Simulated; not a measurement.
# GeAs: pressure against volume

The task here is to estimate one member of a computed series from the others.

Computed with an electronic-structure code (DFT PBE, scalar-relativistic, unless a step's input says otherwise).

**Starting point**

It takes space group I4mm (No. 107, tetragonal). The conventional cell has a = 3.715 Å, b = 3.715 Å, c = 5.832 Å, α = 90.00°, β = 90.00°, γ = 90.00°. Ge (site symmetry 4mm) is surrounded by 5 As at 2.41 to 2.67 Å. As (site symmetry 4mm) has 5 Ge at 2.41 to 2.67 Å as nearest neighbours.

Coordinates:

```cif
data_structure
_symmetry_space_group_name_H-M 'I4mm'
_symmetry_Int_Tables_number 107
_cell_length_a 3.7150
_cell_length_b 3.7150
_cell_length_c 5.8320
_cell_angle_alpha 90.000
_cell_angle_beta 90.000
_cell_angle_gamma 90.000
_cell_volume 80.49
loop_
_atom_site_label
_atom_site_type_symbol
_atom_site_symmetry_multiplicity
_atom_site_Wyckoff_symbol
_atom_site_fract_x
_atom_site_fract_y
_atom_site_fract_z
_atom_site_occupancy
Ge1 Ge 2 a 0.00000 0.00000 0.00000 1
As1 As 2 a 0.00000 0.00000 0.41400 1
```

The file gives the conventional cell by its symmetry; the runs use the cell typed in the input.

Structure: COD 1528444, as refined from experiment and not relaxed.

Atoms are numbered in the order of the input: Ge1, As2.

Set-up of the first run:

File input.yaml:

```yaml
crystal:
  lattice:
    - [-1.8260108659, 1.8260108659, 2.8665667214]
    - [1.8260108659, -1.8260108659, 2.8665667214]
    - [1.8260108659, 1.8260108659, -2.8665667214]
  atoms:
    - { symbol: Ge, position: [0.0, 0.0, 0.0] }
    - { symbol: As, position: [0.414, 0.414, 0.0] }
kpoints:
  mp_grid: { grid: [14, 14, 14] }
scf:
  occupations: { method: fermi_dirac, width: 0.05 }
hamiltonian:
  xc: pbe
  pseudopotentials: { kind: all_electron, lapw: { basis_error: 0.0005 } }
output:
  forces: true
  stress: true
  eigenvalues: true
```

Run with:

```sh
dft run input.yaml --threads 1 --pin off --max-ram 2048MiB --backend cpu --events-out ev --progress --plain --runs-dir out
```

Steps of the session up to this table: Volume × 0.95, LAPW; Volume × 0.95, PAW; Volume × 0.95, crystal datasets; Volume × 0.975, LAPW; Volume × 0.975, PAW; Volume × 1.025, LAPW; Volume × 1.025, PAW; Volume × 1.05, LAPW; Volume × 1.05, PAW; Volume × 1.05, crystal datasets.

One table of the session follows, with a row left open; its other results are not shown here.

| method | volume (Å³/atom) | pressure (GPa) | largest force (eV/Å) |
| --- | --- | --- | --- |
| LAPW | 19.116 | 8.41 | 0.930 |
| LAPW | 19.619 | ? | ? |
| LAPW | 20.122 | 3.61 | 0.696 |
| LAPW | 20.625 | 1.66 | 0.591 |
| LAPW | 21.128 | -0.04 | 0.494 |
| PAW | 19.116 | 8.40 | 0.932 |
| PAW | 19.619 | 5.83 | 0.811 |
| PAW | 20.122 | 3.59 | 0.698 |
| PAW | 20.625 | 1.65 | 0.592 |
| PAW | 21.128 | -0.06 | 0.495 |
| crystal datasets | 19.116 | 8.41 | 0.930 |
| crystal datasets | 20.122 | 3.60 | 0.697 |
| crystal datasets | 21.128 | -0.05 | 0.494 |

Q: Estimate the row for LAPW, 19.619 from the others.

The run gave: pressure (GPa): 5.84; largest force (eV/Å): 0.810. In the column «pressure (GPa)» it lies between PAW, 19.619 (5.83) and PAW, 19.116 (8.40).

Limits of these values: Shape and positions are held, so a fully relaxed modulus can be lower. Warnings in the runs' records: crystal datasets made.

Time and hardware: 13 timed runs behind this (inputs of 2 atoms) took 19 s to 2.6 min of wall time each (median 29 s), on one thread of Arm Neoverse V1. The hosts were shared, so the times are rough. The program was a development build.
